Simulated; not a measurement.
# Lu2CCl2 (R-3m): topological invariants, part 2 of 3

Aim: the topological invariants of the filled bands of Lu2CCl2 (R-3m), with spin–orbit coupling, and how they respond to volume.

DFT PBE with spin–orbit coupling, plane waves, PAW. Earlier steps stand in the parts before.

## (3) Volume × 1.05, atoms carried along

The input, input.yaml:

```yaml
crystal:
  lattice:
    - [1.8228162126, 1.0524034311, 9.3026670282]
    - [-1.8228162126, 1.0524034311, 9.3026670282]
    - [0.0, -2.1048068621, 9.3026670282]
  atoms:
    - { symbol: C, position: [0.5, 0.5, 0.5] }
    - { symbol: Cl, position: [0.72379356, 0.72379356, 0.72379356] }
    - { symbol: Cl, position: [0.27620644, 0.27620644, 0.27620644] }
    - { symbol: Lu, position: [0.11974589, 0.11974589, 0.11974589] }
    - { symbol: Lu, position: [0.88025411, 0.88025411, 0.88025411] }
basis:
  ecutwfc: 420
  ecutrho_ratio: 4
kpoints:
  mp_grid: { grid: [6, 6, 6] }
hamiltonian:
  xc: pbe
scf:
  occupations: { method: gaussian, width: 0.05 }
output:
  forces: true
  stress: true
  eigenvalues: true
  populations: true
  hubbard: { sites: [{ species: Lu, l: f }] }
  topological_invariants: true
magnetization:
  noncollinear: true
  spin_orbit: true
```

On the command line:

```
$ dft run input.yaml --threads 8 --pin off --max-ram 15360MiB --backend cpu --events-out ev --progress --plain --runs-dir out
```

Output:

```text
Warning: RAYON_NUM_THREADS=8 ignored (pool sized by the plan → 8); use --threads N
basis.fft_grid_basis auto: the FFT boxes are laid along the combinations [[1, 0, -1], [0, 1, -1], [0, 0, 1]] of the cell's own vectors, 3.646, 3.646 and 9.538 Å long. The dense box has 25×25×64 points. Along the cell's own vectors, as sized, it would have 64×64×64, 6.55 times as many. Of the 12 symmetry operations that the crystal satisfies within crystal.symmetry.tolerance (time reversal apart; of a slab, those that keep its plane) the dense box along the cell's own vectors carries 12, and the one as laid loses 8 of those. basis.fft_grid_basis: typed keeps the cell's own vectors: state it where this run's energies or levels are differenced outside the engine with another run's, or held beside a run that keeps those vectors.
Lu: projections on atomic orbitals take those of the free atom [Kr 4d10] 4f14 5s2 5p6 5d1 6s2, of charge +0.00 (hamiltonian.pseudopotentials.projection_atoms); the dataset's partial waves leave at most 6.8e-7 of an orbital's norm unspanned inside its sphere
band count auto-derived: 102 (N_el = 68.0; filled up to band 68; 82 without output.topological_invariants, output.pair_interaction, output.eigenstates.de_dk, output.active_space.bands or, under a hybrid functional, output.transmission)
Engine: dft, aarch64-unknown-linux-gnu
Pseudopotentials: kind: paw_fr
Pseudopotential: C, paw_fr, valence charge 4, recommended cutoff 420 eV (normal), C.paw#standard-fr
Pseudopotential: Cl, paw_fr, valence charge 7, recommended cutoff 420 eV (normal), Cl.paw#standard-fr
Pseudopotential: Lu, paw_fr, valence charge 25, recommended cutoff 420 eV (normal), Lu.paw#standard-fr
Functional definition: PBE
  parameter kappa = 0.804
  parameter beta = 0.06672455060314922
  exchange = pbe_x(kappa = kappa, mu = beta*pi^2/3)
  correlation = pbe_c(beta = beta)
non-collinear run that drives no moment, with spin-orbit: no starting moment large enough to seed its density (crystal.atoms[].spin), no starting occupations that ask for one, no magnetisation constraint and no magnetic field, so the semilocal B_xc is pinned to zero
Crystal: 5 atoms, lattice volume = 107.074 Å³
Basis set: ecut = 420 eV, 2053 PW (Γ), FFT grids on a1−a3, a2−a3, a3, exchange–correlation on 50×50×128 points (8 copies of the dense FFT grid, shifted against one another)
Bands: 102, of which v1, the nominal top of the filled ones, is band 68 counted from 1 (67 counted from 0)
Symmetry: 12 space group operations + 12 with time reversal
Magnetic group: BNS 166.98 (UNI 1328), of the structure as read, at distance tolerance 4.7e-5 Å
k-points: 32 of 216
Projection manifold: j_resolved (fully-relativistic pseudo-atomic orbitals)
Non-local potential: C, projectors of the file, l = 0: 2, l = 1: 4, l = 2: 2
Non-local potential: Cl, projectors of the file, l = 0: 2, l = 1: 4, l = 2: 4
Non-local potential: Lu, projectors of the file, l = 0: 3, l = 1: 4, l = 2: 4, l = 3: 6
PAW form: soft (Blöchl's): semilocal exchange-correlation on the pseudo side does not see the compensation charge
PAW one-centre angular grid: C, 110 points (default); XC on 64 Gauss nodes
PAW one-centre angular grid: Cl, 110 points (default); XC on 64 Gauss nodes
PAW one-centre angular grid: Lu, 590 points (default); XC on 64 Gauss nodes
Initial density: superposition of atomic densities (chi_scale 0.1, normalization cell, long waves of neutral atoms (reshape's long-wave potential 2.12 eV rms, cloud 2.89 Å wide))
Initial wavefunctions: pseudopotential atomic-orbital guess
Functional: x = pbe(κ = 0.804, μ = 0.2195149727645171), c = pbe(β = 0.06672455060314922)
SCF iter   1: F=—  HF=-31934.718318 eV  |F-HF|=—  |Δ(HF+E_count)|=         —  Δρ=1.70e-1  dr2=2.03e2  dr2_m=0.00e0 (ungated)  ethr=3.10e-3  |M|=0.00e0 ∫|m|=0.00e0 μB  |m|>n=0.0e0 m-floor=0.0e0 τ_xc=0.0e0  β_m=0.30  ⟨swp⟩=7.0  Hψ=9081  notcnv=0  defer=314
preconditioner: auto → Kerker (q_TF=auto, 2.529 Å⁻¹)  [metal: Δε(μ)=0.031 eV  Ē_g=15.514 eV  σ=0.050 eV  W_gap=0.34  n_scr=30 (ndim 8)  ℏωp=27.8 eV  f_vac=0.123  D(μ)=2.10/eV (n_scr^D=4)]
spin=Noncollinear: Kerker preconditioning applied to the charge; magnetization (m_x, m_y, m_z) channels mix plain (no charge-response kernel on spin).
SCF iter   2: F=—  HF=-31924.063785 eV  |F-HF|=—  |Δ(HF+E_count)|=    1.07e1  Δρ=7.73e-2  dr2=5.25e1  dr2_m=0.00e0 (ungated)  ethr=3.10e-3  |M|=0.00e0 ∫|m|=0.00e0 μB  |m|>n=0.0e0 m-floor=0.0e0 τ_xc=0.0e0  β_m=0.41  ⟨swp⟩=3.6  Hψ=3045  notcnv=0  defer=908
preconditioner: auto → Resta (q_TF=auto, 2.529 Å⁻¹)  ε∞=4.5  [insulator: Δε(μ)=0.087 eV  Ē_g=14.877 eV  σ=0.050 eV  W_gap=0.64  n_scr=30 (ndim 8)  ℏωp=27.8 eV  f_vac=0.100  D(μ)=1.30/eV (n_scr^D=4)  ε∞_Penn≈4.5]
spin=Noncollinear: Resta preconditioning applied to the charge; magnetization (m_x, m_y, m_z) channels mix plain (no charge-response kernel on spin).
SCF iter   3: F=—  HF=-31918.973338 eV  |F-HF|=—  |Δ(HF+E_count)|=    5.09e0  Δρ=3.31e-2  dr2=9.75e0  dr2_m=0.00e0 (ungated)  ethr=3.10e-3  |M|=0.00e0 ∫|m|=0.00e0 μB  |m|>n=0.0e0 m-floor=0.0e0 τ_xc=0.0e0  β_m=0.47  ⟨swp⟩=4.0  Hψ=2928  notcnv=0  defer=902
SCF iter   4: F=—  HF=-31917.542768 eV  |F-HF|=—  |Δ(HF+E_count)|=    1.43e0  Δρ=2.13e-2  dr2=3.09e0  dr2_m=0.00e0 (ungated)  ethr=3.10e-3  |M|=0.00e0 ∫|m|=0.00e0 μB  |m|>n=0.0e0 m-floor=0.0e0 τ_xc=0.0e0  β_m=0.62  ⟨swp⟩=4.0  Hψ=2864  notcnv=0  defer=912
SCF iter   5: F=—  HF=-31916.786806 eV  |F-HF|=—  |Δ(HF+E_count)|=   7.56e-1  Δρ=1.10e-2  dr2=1.36e-1  dr2_m=0.00e0 (ungated)  ethr=3.10e-3  |M|=0.00e0 ∫|m|=0.00e0 μB  |m|>n=0.0e0 m-floor=0.0e0 τ_xc=0.0e0  β_m=0.62  ⟨swp⟩=4.2  Hψ=2889  notcnv=0  defer=912
SCF iter   6: F=—  HF=-31916.709770 eV  |F-HF|=—  |Δ(HF+E_count)|=   7.70e-2  Δρ=5.89e-3  dr2=3.30e-2  dr2_m=0.00e0 (ungated)  ethr=2.00e-4  |M|=0.00e0 ∫|m|=0.00e0 μB  |m|>n=0.0e0 m-floor=0.0e0 τ_xc=0.0e0  β_m=0.73  ⟨swp⟩=3.5  Hψ=4030  notcnv=0  defer=912
SCF iter   7: F=—  HF=-31916.716498 eV  |F-HF|=—  |Δ(HF+E_count)|=   6.73e-3  Δρ=1.71e-3  dr2=6.41e-3  dr2_m=0.00e0 (ungated)  ethr=4.85e-5  |M|=0.00e0 ∫|m|=0.00e0 μB  |m|>n=0.0e0 m-floor=0.0e0 τ_xc=0.0e0  β_m=0.78  ⟨swp⟩=3.0  Hψ=2342  notcnv=0  defer=912
SCF iter   8: F=—  HF=-31916.718148 eV  |F-HF|=—  |Δ(HF+E_count)|=   1.65e-3  Δρ=6.16e-4  dr2=6.19e-4  dr2_m=0.00e0 (ungated)  ethr=9.43e-6  |M|=0.00e0 ∫|m|=0.00e0 μB  |m|>n=0.0e0 m-floor=0.0e0 τ_xc=0.0e0  β_m=0.89  ⟨swp⟩=2.7  Hψ=2584  notcnv=0  defer=912
SCF iter   9: F=—  HF=-31916.718633 eV  |F-HF|=—  |Δ(HF+E_count)|=   4.85e-4  Δρ=3.51e-4  dr2=2.70e-4  dr2_m=0.00e0 (ungated)  ethr=9.11e-7  |M|=0.00e0 ∫|m|=0.00e0 μB  |m|>n=0.0e0 m-floor=0.0e0 τ_xc=0.0e0  β_m=0.86  ⟨swp⟩=2.7  Hψ=2555  notcnv=0  defer=912
SCF iter  10: F=—  HF=-31916.718746 eV  |F-HF|=—  |Δ(HF+E_count)|=   1.13e-4  Δρ=5.99e-5  dr2=5.16e-6  dr2_m=0.00e0 (ungated)  ethr=3.98e-7  |M|=0.00e0 ∫|m|=0.00e0 μB  |m|>n=0.0e0 m-floor=0.0e0 τ_xc=0.0e0  β_m=0.93  ⟨swp⟩=2.0  Hψ=2033  notcnv=0  defer=912
SCF iter  11: F=—  HF=-31916.718906 eV  |F-HF|=—  |Δ(HF+E_count)|=   1.59e-4  Δρ=3.62e-5  dr2=1.56e-6  dr2_m=0.00e0 (ungated)  ethr=7.59e-9  |M|=0.00e0 ∫|m|=0.00e0 μB  |m|>n=0.0e0 m-floor=0.0e0 τ_xc=0.0e0  β_m=0.97  ⟨swp⟩=3.3  Hψ=3162  notcnv=0  defer=912
SCF iter  12: F=—  HF=-31916.718907 eV  |F-HF|=—  |Δ(HF+E_count)|=   1.14e-6  Δρ=1.72e-5  dr2=5.01e-7  dr2_m=0.00e0 (ungated)  ethr=2.29e-9  |M|=0.00e0 ∫|m|=0.00e0 μB  |m|>n=0.0e0 m-floor=0.0e0 τ_xc=0.0e0  β_m=0.85  ⟨swp⟩=2.1  Hψ=2206  notcnv=0  defer=912
SCF iter  13: F=-31916.718907 eV  HF=-31916.718907 eV  |F-HF|=1.08e-8  |Δ(HF+E_count)|=   1.49e-7  Δρ=3.89e-6  dr2=2.79e-8  dr2_m=0.00e0 (ungated)  ethr=1.47e-10  |M|=0.00e0 ∫|m|=0.00e0 μB  |m|>n=0.0e0 m-floor=0.0e0 τ_xc=0.0e0  ⟨swp⟩=16.3  Hψ=15538  notcnv=0
Converged-ψ floor refinement (derivative, response, wavefunction or occupation consumer): ⟨swp⟩=7.8  Hψ=14197  notcnv=0
SCF 1 converged in 13 iterations: F = -31916.718907 eV  dr2 = 2.79e-8
NSCF: frozen V_eff on 28 k-points
SCF converged after 13 iterations
Magnetization: |M| = 0.0000 μB,  M = (+0.0000, +0.0000, +0.0000) μB
Absolute magnetization: 0.0000 μB (∫|m|)
  site 0: m = (+0.0000, +0.0000, +0.0000) μB, |m| = 0.0000 μB  (R = 1.02 Å)
  site 1: m = (+0.0000, +0.0000, +0.0000) μB, |m| = 0.0000 μB  (R = 1.13 Å)
  site 2: m = (+0.0000, +0.0000, +0.0000) μB, |m| = 0.0000 μB  (R = 1.13 Å)
  site 3: m = (+0.0000, +0.0000, +0.0000) μB, |m| = 0.0000 μB  (R = 1.02 Å)
  site 4: m = (+0.0000, +0.0000, +0.0000) μB, |m| = 0.0000 μB  (R = 1.02 Å)
Free energy (F): -31916.718907 eV
Harris-Foulkes:  -31916.718907 eV  (|F-HF|=1.08e-8)
Internal energy: -31916.718907 eV  (E = F + TS)
E sigma→0 (E₀):  -31916.718907 eV
Fermi energy:    9.608282 eV
--- Per-component energies (eV) ---
  E_band       = -140.962432
  E_kinetic    = 1248.069215
  E_local      = -19515.016116  (includes V_loc(G=0)·N_el)
  E_nonlocal   = 1232.134085
  E_hartree    = 8504.775625
  E_xc         = -700.269310
  E_vxc        = -822.466214  (∫ρ·V_xc dr)
  E_paw        = -16198.766349  (= ΣΔE_a)
  E_vpaw       = 706.779383  (= ΣTr[D̂ρ^β])
  E_aug_tail   = 0.000250  (compensation charges beyond the density's cutoff)
  E_ewald      = -6487.646308
  E_smearing   = -0.000000  (= −TS)
  E_closure    = -0.000000  (closes the sum)
  Σ components = -31916.718907   (vs F -31916.718907, Δ=0.00e0)
--- Forces (eV/Å), atoms counted from 1 ---
  atom   1  C      0.00000000     0.00000000     0.00000000
  atom   2  Cl     0.00000000     0.00000000     0.23314511
  atom   3  Cl     0.00000000    -0.00000000    -0.23314511
  atom   4  Lu     0.00000000     0.00000000     0.23529798
  atom   5  Lu     0.00000000    -0.00000000    -0.23529798
  max |Σ_I F_I| component: 2.78e-17 eV/Å
--- Stress (GPa, compression-positive) ---
       -2.280365       0.000000       0.000000
        0.000000      -2.280365       0.000000
        0.000000       0.000000      -1.946978
  P = ⅓ Tr σ = -2.1692 GPa (-21.692 kbar)
--- Band table (eV; the first three rows and the last of 32) ---
  k-point 0: bands = ["-45.7445", "-45.7445", "-45.7226", "-45.7226", "-21.4653", "-21.4653", "-21.3807", "-21.3807", "-14.7993", "-14.7993", "-14.5229", "-14.5229", "-14.5212", "-14.5212", "-14.4596", "-14.4596", "-6.5224", "-6.5224", "-6.3538", "-6.3538", "0.3357", "0.3357", "4.4378", "4.4378", "4.5813", "4.5813", "4.6168", "4.6168", "4.6343", "4.6343", "4.6633", "4.6633", "4.6675", "4.6675", "4.6750", "4.6750", "4.9801", "4.9801", "5.8988", "5.8988", "5.9254", "5.9254", "6.0239", "6.0239", "6.0600", "6.0600", "6.1536", "6.1536", "6.1717", "6.1717", "6.1838", "6.1838", "6.2943", "6.2943", "6.3211", "6.3211", "6.3387", "6.3387", "6.4958", "6.4958", "6.5324", "6.5324", "8.2717", "8.2717", "9.1189", "9.1189", "9.1343", "9.1343", "12.2509", "12.2509", "12.3093", "12.3093", "12.6339", "12.6339", "13.0238", "13.0238", "13.1491", "13.1491", "14.3090", "14.3090", "14.3210", "14.3210", "14.4039", "14.4039", "14.4352", "14.4352", "15.1642", "15.1642", "16.1449", "16.1449", "17.2924", "17.2924", "17.3539", "17.3539", "18.1089", "18.1089", "19.5347", "19.5347", "19.8639", "19.8639", "20.2174", "20.2174"]
  k-point 1: bands = ["-45.7407", "-45.7407", "-45.7214", "-45.7214", "-21.4724", "-21.4724", "-21.3987", "-21.3987", "-14.7930", "-14.7930", "-14.6059", "-14.6059", "-14.5316", "-14.5316", "-14.4917", "-14.4917", "-6.4223", "-6.4223", "-6.2767", "-6.2767", "0.5475", "0.5475", "4.4414", "4.4414", "4.6091", "4.6091", "4.6195", "4.6195", "4.6232", "4.6232", "4.6593", "4.6593", "4.6659", "4.6659", "4.8083", "4.8083", "4.9665", "4.9665", "5.6028", "5.6028", "5.7009", "5.7009", "5.9196", "5.9196", "5.9939", "5.9939", "6.1470", "6.1470", "6.1732", "6.1732", "6.1767", "6.1767", "6.1981", "6.1981", "6.2916", "6.2916", "6.3302", "6.3302", "6.3564", "6.3564", "6.4775", "6.4775", "8.2409", "8.2409", "8.4164", "8.4164", "9.0213", "9.0213", "11.4885", "11.4885", "12.7018", "12.7018", "12.8738", "12.8738", "13.7885", "13.7885", "14.0034", "14.0034", "14.3382", "14.3382", "14.4992", "14.4992", "14.7127", "14.7127", "14.9695", "14.9695", "15.8192", "15.8192", "16.7483", "16.7483", "17.2044", "17.2044", "17.3044", "17.3044", "18.2153", "18.2153", "18.9487", "18.9487", "20.0342", "20.0342", "20.5373", "20.5373"]
  k-point 2: bands = ["-45.7324", "-45.7324", "-45.7198", "-45.7198", "-21.4841", "-21.4841", "-21.4375", "-21.4375", "-14.7955", "-14.7955", "-14.7254", "-14.7254", "-14.6198", "-14.6198", "-14.5100", "-14.5100", "-6.2188", "-6.2188", "-6.1279", "-6.1279", "0.9910", "0.9910", "4.4510", "4.4510", "4.5050", "4.5050", "4.6184", "4.6184", "4.6399", "4.6399", "4.6627", "4.6627", "4.6681", "4.6681", "4.7120", "4.7120", "4.8072", "4.8072", "5.0055", "5.0055", "5.4200", "5.4200", "5.7926", "5.7926", "5.9007", "5.9007", "6.1421", "6.1421", "6.1734", "6.1734", "6.1829", "6.1829", "6.2023", "6.2023", "6.2190", "6.2190", "6.2462", "6.2462", "6.2941", "6.2941", "6.3791", "6.3791", "7.6856", "7.6856", "8.3563", "8.3563", "8.9776", "8.9776", "10.4916", "10.4916", "13.3609", "13.3609", "13.7581", "13.7581", "14.0987", "14.0987", "14.4953", "14.4953", "15.1666", "15.1666", "15.4366", "15.4366", "15.7144", "15.7144", "15.9470", "15.9470", "16.1349", "16.1349", "17.0254", "17.0254", "17.2812", "17.2812", "17.4891", "17.4891", "18.6144", "18.6144", "19.2515", "19.2515", "19.8753", "19.8753", "20.3598", "20.3598"]
  k-point 31: bands = ["-45.7445", "-45.7445", "-45.7226", "-45.7226", "-21.4653", "-21.4653", "-21.3807", "-21.3807", "-14.7991", "-14.7991", "-14.5231", "-14.5231", "-14.5212", "-14.5212", "-14.4596", "-14.4596", "-6.4869", "-6.4869", "-6.3913", "-6.3913", "0.3584", "0.3584", "4.0746", "4.0746", "4.5916", "4.5916", "4.6161", "4.6161", "4.6352", "4.6352", "4.6360", "4.6360", "4.6659", "4.6659", "4.6676", "4.6676", "5.4860", "5.4860", "5.8761", "5.8761", "5.9763", "5.9763", "6.0385", "6.0385", "6.0405", "6.0405", "6.1460", "6.1460", "6.1715", "6.1715", "6.1843", "6.1843", "6.2954", "6.2954", "6.3114", "6.3114", "6.3971", "6.3971", "6.5349", "6.5349", "6.5666", "6.5666", "7.8540", "7.8540", "9.1023", "9.1023", "9.1195", "9.1195", "12.2424", "12.2424", "12.3055", "12.3055", "12.6371", "12.6371", "13.1165", "13.1165", "13.8275", "13.8275", "14.3926", "14.3926", "14.4026", "14.4026", "14.4282", "14.4282", "14.4553", "14.4553", "15.0512", "15.0512", "15.0946", "15.0946", "17.0956", "17.0956", "17.1563", "17.1563", "18.7594", "18.7594", "19.3323", "19.3323", "19.5835", "19.5835", "20.9603", "20.9603"]
--- Löwdin populations: 5 sites ---
  site symbol       q [e]
     0      C      4.8376
     1     Cl      7.1981
     2     Cl      7.1981
     3     Lu     24.3133
     4     Lu     24.3133
  spilling = 0.002052 (of n_electrons = 68.000000)
--- Occupation matrices: 2 shells (Löwdin-built; ε = 2.00e-2, provisional) ---
  Lu3 f_4F: site group C3v (3m)
  Lu3 f_4F spinor Tr n = 13.9876  λ = 0.999 0.999 0.999 0.999 0.999 0.999 0.999 0.999 0.999 0.999 0.999 0.999 1.000 1.000  [14× z3 0.14 E1/2(0.71)]
  Lu4 f_4F: site group C3v (3m)
  Lu4 f_4F spinor Tr n = 13.9876  λ = 0.999 0.999 0.999 0.999 0.999 0.999 0.999 0.999 0.999 0.999 0.999 0.999 1.000 1.000  [14× z3 0.14 E1/2(0.71)]
  Tr n, λ and their labels are of the run-group-symmetrised matrices; stabiliser: 24 of 24 elements of G0×{1,Θ} (closed), max defect 2.2e-15 at τ = 4.2e-3
--- Topological invariants of the lowest 68 bands, as many as the electrons (of this functional, at the state reached) ---
  Z2 = 0;(000), z4 = 0
  bands 68 and 69 are separated throughout the zone, as estimated from the states at the SCF's k-points
  smallest direct gap kept (no minimum is searched for): 1.0743 eV, known to 7.5e-4 eV, at k = (0.0000, 0.0000, -0.5000) in reciprocal vectors
  plane       ν
  k1 = 0      0
  k1 = 1/2    0
  k2 = 0      0
  k2 = 1/2    0
  k3 = 0      0
  k3 = 1/2    0
```

Wall time 2.6 min (8 threads of Arm Neoverse V2, shared host); peak memory 1.7 GiB.

This gives: volume 21.415 Å³/atom, pressure -2.17 GPa, mesh gap 0.95 eV.

Invariants of the lowest 68 bands, plane by plane:

| axis | plane | result | index |
| --- | --- | --- | --- |
| b1 | centre | z2 | 0 |
| b1 | face | z2 | 0 |
| b2 | centre | z2 | 0 |
| b2 | face | z2 | 0 |
| b3 | centre | z2 | 0 |
| b3 | face | z2 | 0 |

Odd-parity bands at the invariant momenta: (0.00, 0.00, 0.00) 36; (0.00, 0.00, 0.50) 32; (0.00, 0.50, 0.00) 32; (0.00, 0.50, 0.50) 36; (0.50, 0.00, 0.00) 32; (0.50, 0.00, 0.50) 36; (0.50, 0.50, 0.00) 36; (0.50, 0.50, 0.50) 32.

(Continued in part 3 of 3.)
